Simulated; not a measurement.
Free-standing chains of the atoms of AgBr, named by their start (strip: triangular double chain, ladder: square double chain); atoms and period are relaxed, and energies count from relaxed bulk AgBr (Fm-3m, 22.85 Å³/atom, gap on the mesh 0.50 eV).

Computed with DFT PBEsol, scalar-relativistic, plane waves, PAW.

Plane waves to 420 eV, a k mesh through Γ of 1×1×13 on the computed 2-atom cell and Gaussian smearing (0.05 eV); collinear spin from starting moments 0.5 0.5 μB.

Start (dimerised chain):

```xyz
2
Lattice="9.0000 0.0000 0.0000 0.0000 9.3000 0.0000 0.0000 0.0000 5.1078" Properties=species:S:1:pos:R:3 pbc="T T T"
Ag    4.5000    4.6500    0.0000
Br    4.5000    4.6500    2.3751
```

Question: What does the relaxation give?

Answer: The free energy falls by 101 meV/atom.

| Property | Result |
| --- | --- |
| excess energy (eV per host atom) | 0.394 |
| period (Å) | 4.869 |
| gap on the mesh (eV) | 2.51 |
| highest filled level or Fermi level under vacuum (eV) | 6.39 |
| size of the moment (μB per cell) | 0.00 |

Relaxed structure:
```xyz
2
Lattice="9.0000 0.0000 0.0000 0.0000 9.3000 0.0000 0.0000 0.0000 4.8692" Properties=species:S:1:pos:R:3 pbc="T T T"
Ag    4.5000    4.6500   -0.0852
Br    4.5000    4.6500    2.3494
```

An odd mesh misses points on the zone edge, so a gap read on it can be too wide.

Each run keeps its start's symmetry and one magnetic start, so lower states can exist.

It took 69 s on 2 threads of Arm Neoverse N1, with other jobs on the host, peak memory 0.59 GiB.